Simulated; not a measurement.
CdSe: stiffness from a series of strains

```
CELL_PARAMETERS angstrom
0.00000 3.07027 3.07027
3.07027 0.00000 3.07027
3.07027 3.07027 0.00000
ATOMIC_POSITIONS crystal
Cd 0.00000 0.00000 0.00000
Se 0.25000 0.25000 0.25000
```

Atoms are numbered in the order listed.

The cell is the one relaxed in the Materials Project (mp-2691), not relaxed further here; entries there can be hypothetical.

Computed with DFT, PBE, all-electron LAPW, scalar-relativistic.

Settings: a Γ-centred 8×8×8 k mesh, Fermi–Dirac smearing of 0.03 eV, basis error target 1 meV/atom, no spin polarisation.

The strain is applied along the Cartesian axes of the cell as listed (γ is the engineering shear, twice εxy = εyz = εzx). Fractional coordinates are held (clamped ions).

σ is the change of stress from the unstrained cell, whose pressure is 1.30 GPa (positive in compression); in σ tension is positive, so slopes are stress–strain coefficients at that pressure.

Only quantities that a quadratic follows smoothly over the whole series are listed; rougher ones are left out.

```
      γ  σxy (GPa)
-0.0300      -1.38
-0.0200      -0.89
-0.0100      -0.43
 0.0000       0.00
 0.0100       0.41
 0.0300       1.17
```

Fit the series and read off the stiffness at zero strain.

Least-squares fits y = p0 + p1 x + p2 x² to the rows give σxy (GPa): p1 = 42.4, p2 = -120. So C44 (clamped ions) = 42 GPa.

One run, at γ = 0.0200, is withheld. Predict its row.

The fits give 0.80; the run gave 0.80.

Timing: 7 timed runs behind this (inputs of 2 atoms) took 18 to 41 s of wall time each (median 21 s), on one thread of Arm Neoverse V1 or Intel Xeon 6975P-C (Granite Rapids). Launch command: `dft run input.yaml --threads 1 --pin off --max-ram 3072MiB --backend cpu --events-out ev --progress --plain --runs-dir out`. The hosts were shared with other jobs. The program was a development build.
